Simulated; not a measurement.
## Moving the functional in SiC

The cell as given:

```
Si C
1.0
     0.00000    2.17900    2.17900
     2.17900    0.00000    2.17900
     2.17900    2.17900    0.00000
Si C
1 1
Direct
  0.00000 0.00000 0.00000
  0.75000 0.75000 0.75000
```

Kept alike: task relaxation of cell and atoms; k mesh 10 × 10 × 10; occupations fermi-dirac, width 0.05 eV; no spin polarisation. Program: an electronic-structure code, all-electron LAPW, scalar-relativistic. The mesh is that of the run's cell of 2 atoms. No spin-orbit coupling.

```csv
functional,band gap (eV),volume (Å³/atom)
BLYP,1.725,10.737
LDA,1.300,10.140
PBE,1.372,10.501
PBEsol,1.243,10.335
RPBE,1.398,10.661
revPBE,1.389,10.621
```

Gaps hold for each row's own relaxed cell. The relaxations keep at least the cell's symmetry (F-43m). Relaxations stop with a little pressure left, so the last digits of a volume or edge aren't settled. A gap read on the mesh alone can miss an edge between its points.

The band gap runs from 1.243 (PBEsol) to 1.725 eV (BLYP). From PBE: BLYP +0.353; LDA -0.072; PBEsol -0.129; RPBE +0.026; revPBE +0.017. Measured: 2.4 eV (pmc:7200658, doi:10.1038/s41598-020-64415-4); nearest BLYP, 0.675 eV off. Semilocal gaps fall short of quasiparticle gaps. The volume runs from 10.140 (LDA) to 10.737 Å³/atom (BLYP). From PBE: BLYP +0.236; LDA -0.361; PBEsol -0.166; RPBE +0.160; revPBE +0.120. Measured: 10.36 Å³/atom at 298 K (pmc:9505936, doi:10.3390/ma15186229); nearest PBEsol, 0.02 Å³/atom off. The runs are for a static lattice.

The functional that best reproduces the volume of SiC gives the poorest gap: PBEsol lies closest to the measured volume but has the smallest gap, while BLYP comes nearest the measured gap with the volume furthest from experiment. BLYP's larger gap is therefore no sign of a better overall description of the bonding.

Gap and volume rise together from PBEsol through PBE, revPBE and RPBE to BLYP, but LDA breaks the order, with the smallest volume and a gap above that of PBEsol. Expansion weakens the Si–C overlap and shifts the carbon-rich valence states and the conduction states by different amounts. In cubic SiC, however, the indirect gap responds only weakly to volume. The jump from RPBE to BLYP, at 10.661 and 10.737 Å³/atom, is thus too large to be mainly a lattice effect and probably reflects how the BLYP potential itself places the band edges. Gaps computed at one common volume would be needed to separate the two contributions.

Wall-clock times with 2 atoms in the input: PBEsol cell relaxation, 15 s; PBE cell relaxation, 17 s; LDA cell relaxation, 19 s; revPBE cell relaxation, 20 s; RPBE cell relaxation, 21 s; BLYP cell relaxation, 22 s. They ran on one thread of Arm Neoverse V1. Launch command: `dft run input.yaml --threads 1 --pin off --max-ram 3072MiB --backend cpu --events-out ev --progress --plain --runs-dir out`. This isn't a like-for-like benchmark. The hosts were shared, so the times are rough. The program was a development build.
